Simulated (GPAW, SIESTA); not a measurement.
This is a calculation of TiNb for GPAW 26.7.0 (ASE script). Atoms were shifted at random by some hundredths of an Å from the given cell, which wasn't relaxed again for these runs. The cell comes from a database or a generator and needn't be the stable form of this composition.

File run.py:

```python
from ase import Atoms
from ase.dft.bandgap import bandgap
from ase.io import write
from ase.units import GPa
from gpaw import GPAW, PW, setup_paths

setup_paths.insert(0, '.')

atoms = Atoms(['Nb', 'Ti'],
              cell=[[1.64100443, -2.31804545, 0.0],
                    [1.64100443, 2.31804545, 0.0],
                    [0.0, 0.0, 4.64594597]],
              scaled_positions=[[0.011466, -0.001246, -0.003653],
                                [0.516398, 0.504832, 0.497196]],
              pbc=True)

calc = GPAW(mode=PW(600),
            xc='PBEsol',
            kpts={'size': (10, 10, 6), 'gamma': True},
            occupations={'name': 'fermi-dirac', 'width': 0.05},
            nbands=25,
            convergence={'density': 1e-05, 'energy': 1e-05},
            maxiter=150,
            txt='gpaw.txt')
atoms.calc = calc
energy = atoms.get_potential_energy()
forces = atoms.get_forces()
stress = atoms.get_stress()
calc.write('gs.gpw')
write('result.traj', atoms)
print(f'Energy: {energy:.6f} eV')
print('Forces (eV/A):')
print(forces.round(4))
print('Stress (GPa):', (stress / GPa).round(3))
print('Fermi level:', round(calc.get_fermi_level(), 4), 'eV')
print(f'Gap: {bandgap(calc)[0]:.4f} eV, direct: {bandgap(calc, direct=True)[0]:.4f} eV')
```

Potentials or basis: PAW data sets generated in the run's folder for this functional, pw.

The run is started by

```console
$ gpaw-setup -f PBEsol Nb Ti
$ OMP_NUM_THREADS=1 python run.py
```

Task: Translate it to SIESTA 5.4.2. Potentials or basis there: files PseudoDojo sr-pbesol-0.4.1-standard, DZP (energy shift 0.003 Ry; two zetas on semicore shells).

Result: As run (cutoffs and basis follow the program's own potentials, and thresholds, step limits or extra output files can differ):

File TiNb.fdf:

```
SystemName                      TiNb
SystemLabel                     TiNb
NumberOfSpecies                 2
NumberOfAtoms                   2
%block ChemicalSpeciesLabel
  1  41 Nb
  2  22 Ti
%endblock ChemicalSpeciesLabel

LatticeConstant                 1.0 Ang
%block LatticeVectors
     1.6410044300    -2.3180454500     0.0000000000
     1.6410044300     2.3180454500     0.0000000000
     0.0000000000     0.0000000000     4.6459459700
%endblock LatticeVectors
AtomicCoordinatesFormat         Fractional
%block AtomicCoordinatesAndAtomicSpecies
     0.0114660000    -0.0012460000    -0.0036530000  1  Nb
     0.5163980000     0.5048320000     0.4971960000  2  Ti
%endblock AtomicCoordinatesAndAtomicSpecies

%block kgrid.MonkhorstPack
   10   0   0  0.0
    0  10   0  0.0
    0   0   6  0.0
%endblock kgrid.MonkhorstPack
XC.Functional                   GGA
XC.Authors                      PBEsol
PAO.BasisSize                   DZP
PAO.EnergyShift                 0.003 Ry
Mesh.Cutoff                     800 Ry
OccupationFunction              FD
ElectronicTemperature           0.05 eV
MaxSCFIterations                120
SCF.MustConverge                false
SCF.Mixer.Method                Pulay
SCF.Mixer.Weight                0.25
SCF.Mixer.History               8
SCF.DM.Tolerance                5.0e-05
SCF.H.Tolerance                 1.0e-03 eV
WriteForces                     true
Charge.Mulliken                 end
%block PAO.Basis
  Nb 5
  n=4 0 2
    3.366 0.000
  n=5 0 2
    9.113 0.000
  n=4 1 2
    3.905 0.000
  n=5 1 1
    9.113
  n=4 2 2
    7.312 0.000
  Ti 5
  n=3 0 2
    3.151 0.000
  n=4 0 2
    8.703 0.000
  n=3 1 2
    3.568 0.000
  n=4 1 1
    8.703
  n=3 2 2
    6.267 0.000
%endblock PAO.Basis
```

Potentials or basis: PseudoDojo 0.4 standard (PBEsol files), converted to PSML, two zetas on semicore shells, DZP (energy shift 0.003 Ry; two zetas on semicore shells).

Launch:

```sh
$ siesta < TiNb.fdf > TiNb.out 2>&1
```

Both were run:

|  | GPAW | SIESTA |
| --- | --- | --- |
| Pressure | -6.3 GPa | -4.9 GPa |
| Largest force | 0.058 eV/Å | 0.064 eV/Å |
| Energy over the undisturbed cell | 0.3 meV/atom | 0.3 meV/atom |

Pressure is positive in compression.

Wall time of the runs with 2 atoms in the input: PBEsol single point in GPAW, 91 s on one thread of AMD EPYC 9R45 (Zen 5). The hosts were shared with other jobs, which can slow a run.
